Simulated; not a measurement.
# A run on K3VS4

```yaml
crystal:
  lattice:
    - [9.15110591, 0.0, 0.0]
    - [0.0, 10.58299046, 0.0]
    - [0.0, 0.0, 9.20845207]
  atoms:
    - { symbol: K, position: [0.05330736, 0.95528254, 0.20792552] }
    - { symbol: K, position: [0.137821, 0.25, 0.41700145] }
    - { symbol: K, position: [0.362179, 0.75, 0.91700145] }
    - { symbol: K, position: [0.637821, 0.25, 0.08299855] }
    - { symbol: K, position: [0.862179, 0.75, 0.58299855] }
    - { symbol: K, position: [0.94669264, 0.45528254, 0.79207448] }
    - { symbol: K, position: [0.55330736, 0.54471746, 0.29207448] }
    - { symbol: K, position: [0.44669264, 0.04471746, 0.70792552] }
    - { symbol: K, position: [0.55330736, 0.95528254, 0.29207448] }
    - { symbol: K, position: [0.05330736, 0.54471746, 0.20792552] }
    - { symbol: K, position: [0.44669264, 0.45528254, 0.70792552] }
    - { symbol: K, position: [0.94669264, 0.04471746, 0.79207448] }
    - { symbol: V, position: [0.78350524, 0.75, 0.01449529] }
    - { symbol: V, position: [0.71649476, 0.25, 0.51449529] }
    - { symbol: V, position: [0.28350524, 0.75, 0.48550471] }
    - { symbol: V, position: [0.21649476, 0.25, 0.98550471] }
    - { symbol: S, position: [0.33113179, 0.08240814, 0.05104693] }
    - { symbol: S, position: [0.19710001, 0.25, 0.7526562] }
    - { symbol: S, position: [0.30289999, 0.75, 0.2526562] }
    - { symbol: S, position: [0.69710001, 0.25, 0.7473438] }
    - { symbol: S, position: [0.80289999, 0.75, 0.2473438] }
    - { symbol: S, position: [0.00027628, 0.25, 0.07953014] }
    - { symbol: S, position: [0.49972372, 0.75, 0.57953014] }
    - { symbol: S, position: [0.50027628, 0.25, 0.42046986] }
    - { symbol: S, position: [0.99972372, 0.75, 0.92046986] }
    - { symbol: S, position: [0.66886821, 0.58240814, 0.94895307] }
    - { symbol: S, position: [0.83113179, 0.41759186, 0.44895307] }
    - { symbol: S, position: [0.16886821, 0.91759186, 0.55104693] }
    - { symbol: S, position: [0.66886821, 0.91759186, 0.94895307] }
    - { symbol: S, position: [0.33113179, 0.41759186, 0.05104693] }
    - { symbol: S, position: [0.16886821, 0.58240814, 0.55104693] }
    - { symbol: S, position: [0.83113179, 0.08240814, 0.44895307] }
kpoints:
  mp_grid: { grid: [3, 3, 3] }
scf:
  occupations: { method: fermi_dirac, width: 0.02 }
  max_iter: 75
hamiltonian:
  xc: pbe
  pseudopotentials: { kind: paw }
output:
  forces: true
  stress: true
  populations: true
  efg:
    quadrupole_moments_barn: { K: 0.0603, V: -0.052, S: -0.0694 }
    contact_densities: true
basis:
  ecutwfc: "30 meV"
```

```sh
dft run input.yaml --threads 4 --pin off --max-ram 10240MiB --backend cpu --events-out ev --progress --plain --runs-dir out
```

(1) Does this calculation finish, and if not, why?

Results:

(1) The program refused the input. The input holds a cutoff in the wrong unit. The program says:

```
Error: inconsistent input (basis.ecutwfc, kpoints): the smallest per-k basis holds n_pw = 0 plane waves (k-point 1, counted from 0 among those solved) but the deck needs at least 129 band(s) per channel, and no run solves more bands than the smallest per-k basis has plane waves; raise basis.ecutwfc until the smallest per-k basis, which caps the automatic band count, holds at least 129 plane waves
```

Against a sound input the change was `basis.ecutwfc`: not typed → 30 meV; `scf.max_iter`: not typed → 75.

With the sound settings the run converges and gives V_zz (10²¹ V/m²) K1 1.23 (η 0.67), K2 1.59 (η 0.61), V -0.64 (η 0.69), S17 0.73 (η 0.13), S18 1.54 (η 0.47), S22 0.71 (η 0.73); a site carries the number of its first atom in the input.
